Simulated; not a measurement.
A plane-wave DFT run (scalar-relativistic PAW potentials unless the input names others): input and command.

```yaml
crystal:
  lattice:
    - [0.0, 3.0589254915, 3.0589254915]
    - [3.0589254915, 0.0, 3.0589254915]
    - [3.0589254915, 3.0589254915, 0.0]
  atoms:
    - { symbol: Cd, position: [0.0, 0.0, 0.0] }
    - { symbol: Te, position: [0.75, 0.75, 0.75] }
basis:
  ecutwfc: 420
kpoints:
  mp_grid: { grid: [8, 8, 8] }
hamiltonian:
  xc: lda
  pseudopotentials: { kind: nc }
scf:
  occupations: { method: fixed }
  max_iter: 75
output:
  forces: true
  eigenvalues: true
  stress: true
magnetization:
  spin_polarized: true
  spin_orbit: true
```

```bash
dft run input.yaml --threads 1 --pin off --max-ram 3072MiB --backend cpu --events-out ev --progress --plain --runs-dir out
```

Question: Will this input run?

Answer: The program refuses it, because of spin-orbit coupling on scalar files and without noncollinear: true (magnetization: not typed → {"spin_polarized": true, "spin_orbit": true}; hamiltonian.pseudopotentials: not typed → {"kind": "nc"}). Without those keys it is accepted.

Abridged log:
```
Error: 2 input errors — fix all and re-run
  1. inconsistent input (magnetization.spin_orbit, magnetization.noncollinear): true requires noncollinear: true — spin–orbit coupling acts on 2-spinor wavefunctions; set both flags
  2. inconsistent input (magnetization.spin_orbit, hamiltonian.pseudopotentials.kind): true requires a fully-relativistic hamiltonian.pseudopotentials.kind (nc_fr or paw_fr), or kind: all_electron without datasets and paw, which then solves Dirac's equation on LAPW. paw_fr resolves this project's PAW files (source: dft) by j as it reads them
```